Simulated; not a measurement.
TaCuN2:

```
CELL_PARAMETERS angstrom
1.56800 0.90529 5.81267
-1.56800 0.90529 5.81267
0.00000 -1.81057 5.81267
ATOMIC_POSITIONS crystal
Ta 0.50000 0.50000 0.50000
Cu 0.00000 0.00000 0.00000
N 0.88100 0.88100 0.88100
N 0.11900 0.11900 0.11900
```

Base run:

```yaml
Program: an electronic-structure code
Functional: r2SCAN
Potentials_or_basis: all-electron LAPW, scalar-relativistic
Cutoff: 415 eV (chosen from the basis error)
Basis_error_allowed: 0.002 eV/atom
k_mesh: 10 × 10 × 10
Occupations: fermi-dirac, width 0.05 eV
Spin: no spin polarisation
```

Its results: band gap on the k mesh 1.32 eV, indirect (least direct gap 1.67 eV); pressure 20.7 GPa; largest force 6.693 eV/Å.

Problem. The run is repeated on the same cell with these changes: functional from r2SCAN to PBEsol. What comes out?

Solution. Band gap on the k mesh 0.94 eV, indirect (least direct gap 1.38 eV); pressure 17.3 GPa; largest force 6.382 eV/Å.

r2SCAN gives the wider gap, since meta-GGAs in the generalised Kohn-Sham scheme recover part of the derivative discontinuity.

Caveats: spin-orbit coupling is left out, which moves the levels of the heavy elements; forces of over 1 eV/Å show positions far from the minimum, so gaps and moduli don't describe the material at rest.

A k mesh can miss the band edges.

Wall-clock times with 4 atoms in the input: PBEsol band structure, 67 s; r2SCAN band structure, 81 s. They ran on 2 threads of Arm Neoverse V2. Launch command: `dft run input.yaml --threads 2 --pin off --max-ram 8192MiB --backend cpu --events-out ev --progress --plain --runs-dir out`. This isn't a like-for-like benchmark. The hosts were shared, so the times are rough. The program was a development build.
